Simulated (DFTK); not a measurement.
The system is Si.

```
Si
1.0
     0.00000    2.72185    2.72185
     2.72185    0.00000    2.72185
     2.72185    2.72185    0.00000
Si
2
Direct
  0.50000 0.50000 0.50000
  0.75000 0.75000 0.75000
```

Base run:

```yaml
Program: DFTK 0.8.2
Functional: PBE
Potentials_or_basis: cp2k.nc.sr.pbe.v0_1.largecore.gth (PBE, GTH)
Cutoff: 789 eV
k_mesh: 8 × 8 × 8
Occupations: fermi-dirac, width 0.05 eV
Spin: no spin polarisation
```

Its results: band gap on the k mesh 0.63 eV, indirect (least direct gap 2.57 eV); pressure 0.8 GPa.

Question: The run is repeated on the same cell with these changes: potentials or basis from cp2k.nc.sr.pbe.v0_1.largecore.gth (PBE, GTH) to dojo.nc.sr.pbe.v0_5.standard.upf (PBE); cutoff from 789 eV to 490 eV. What comes out?

Answer: Band gap on the k mesh 0.62 eV, indirect (least direct gap 2.55 eV); pressure 1.3 GPa.

Caveats: GTH potentials come without recommended cutoffs, and this one wasn't checked for convergence (some runs).

A k mesh can miss the band edges.

Of two timed runs behind this (PBE band structure; inputs of 2 atoms), the shorter took 50 s of wall time and the longer 61 s, on one thread of Intel Xeon Platinum 8259CL (Skylake/Cascade Lake). Launch command: `julia --threads=1 run.jl`. The hosts were shared with other jobs, which can slow a run.
